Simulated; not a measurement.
The calculation used DFT PBE, scalar-relativistic, plane waves, PAW. All cells share a 420 eV cutoff and Γ-centred k meshes spaced at most about 0.3 Å⁻¹ (about 0.25 or finer for metals, 2π included). No spin polarisation in the final relaxations.

All energies are static (0 K, no zero-point motion). Lower structures may exist.

Problem. Which of these relaxed structures of AlRh is the lowest in energy?
A.

```
Al Rh
1.0
     2.94108    0.00000    0.00000
    -1.47054    2.54705    0.00000
     0.00000    0.00000    3.82244
Al Rh
1 1
Direct
  0.00000 0.00000 0.00000
  0.33333 0.66667 0.50000
```

B.

```
Al Rh
1.0
     3.00111    0.00000    0.00000
     0.00000    3.00111    0.00000
     0.00000    0.00000    3.00111
Al Rh
1 1
Direct
  0.00000 0.00000 0.00000
  0.50000 0.50000 0.50000
```

C.

```
Al Rh
1.0
     3.94845    0.00000    0.00000
    -1.97422    3.41946    0.00000
     0.00000    0.00000    5.35120
Al Rh
2 2
Cartesian
  0.0000 2.2796 4.6655
  1.9742 1.1398 0.6857
  0.0000 0.0000 3.9142
  0.0000 0.0000 1.4370
```

Solution. B. It has the caesium chloride type, space group Pm-3m (No. 221); the next, A, with space group P-6m2 (No. 187), lies 288 meV/atom higher. Counting all near atoms (those within 1.25 times the shortest distance at each site; a plus sign parts nearer from farther groups), the lowest has Al 8+6, Rh 8+6 and the next has Al 6+6, Rh 6+6.

The Pm-3m cell at 13.5 Å³/atom was relaxed from a Materials Project cell. Cells relaxed within their symmetry can be saddle points. Some structure types and database cells were kept out of the candidates from the start, so a known form may be missing.

Time and hardware: 3 of the runs behind this (PBE cell relaxation; inputs of 2 to 4 atoms) took 15 s to 1.7 min of wall time each, on one thread of Intel Xeon Platinum 8259CL (Skylake/Cascade Lake). Launch command: `dft run input.yaml --threads 1 --pin off --max-ram 2560MiB --backend cpu --events-out ev --progress --plain --runs-dir out`. The hosts were shared with other jobs. The program was a development build.
